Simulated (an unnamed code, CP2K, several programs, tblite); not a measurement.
Energy against volume for CdMoO4 (started from an entry of an open crystallographic database), at fixed shape and fractional coordinates, computed by several methods (PBE and r2SCAN, where shown, with plane waves in the unnamed code); the cell shown is that of r2SCAN+rVV10. With free coordinates or axes held, a curve is too stiff, and on another method's shape its minimum isn't the method's own volume. It is tetragonal, I4_1/a (No. 88); a = 5.140 Å, c = 11.110 Å in the conventional setting, 12.23 Å³ an atom. Around Cd lie 8 O at 2.38–2.40 Å; around Mo lie 4 O at 1.78 Å; around O lie 1 Mo at 1.78 Å and 2 Cd at 2.38–2.40 Å. (Simulation; spin polarisation is off.) Energies count from each curve's lowest point; fits are third-order Birch-Murnaghan.

```xyz
12
Lattice="-2.5700 2.5700 5.5549 2.5700 -2.5700 5.5549 2.5700 2.5700 -5.5549" Properties=species:S:1:pos:R:3 pbc="T T T"
Cd    0.0000    2.5700    2.7775
Cd    0.0000    0.0000    0.0000
Mo    2.5700    0.0000    2.7775
Mo    0.0000    0.0000    5.5549
O     3.8235   -0.8155    1.8109
O     0.8155    1.2535    4.5883
O     1.3165    0.8155    1.8109
O     1.7545    1.3165   -0.9666
O     1.3165    3.3855    0.9666
O     1.7545   -1.2535    3.7440
O     1.2535   -0.8155    6.5215
O     3.3855    1.2535    3.7440
```

Task: PBE/DZVP (CP2K), on the shape of the cell shown, gives
```
V (Å³/atom)  E (meV/atom)
     10.762        251.00
     11.496         91.21
     12.230         14.97
     12.964          0.00
     13.697         29.91
```
What equilibrium volume and bulk modulus follow?

Result: V₀ = 12.81 Å³ an atom and B₀ = 181 GPa.

GFN1-xTB (tblite), on the shape of the cell shown, as a cluster of 96 atoms at the zone centre:

| V (Å³/atom) | E (meV/atom) |
| --- | --- |
| 10.762 | 220.46 |
| 11.496 | 105.21 |
| 12.230 | 23.22 |
| 12.964 | 0.00 |
| 13.697 | 5.50 |

The points scatter about a smooth fit, so no fit is quoted.

PBE/SZV (CP2K), on the shape of the cell shown:
```csv
V (Å³/atom),E (meV/atom)
10.762,455.80
11.496,219.91
12.230,81.25
12.964,14.24
13.697,0.00
```
The lowest point is an end point, so the minimum isn't bracketed.

light PBE (260 eV, its own mesh), on the shape of the cell shown:
```tsv
V (Å³/atom)	E (meV/atom)
11.251	99.89
11.741	41.70
12.230	10.29
12.719	0.00
13.208	23.76
13.697	41.63
```
The points scatter about a smooth fit, as a low cutoff and a light mesh can make them, so no fit is quoted.

Task: GFN2-xTB (tblite), on the shape of the cell shown, as a cluster of 96 atoms at the zone centre, gives
```csv
V (Å³/atom),E (meV/atom)
10.762,15.28
11.496,0.00
12.230,14.10
12.964,48.87
13.697,100.20
```
What equilibrium volume and bulk modulus follow?

Result: V₀ = 11.48 Å³ an atom and B₀ = 99 GPa.

Wall time of the runs, where recorded: PBE single point in the unnamed code (6 runs, 12 atoms), 2.6 to 4.4 s each on 2 threads. They ran on Arm Neoverse V1. The times give a sense of scale. The hosts were shared, so the times are rough. The unnamed code was a development build.
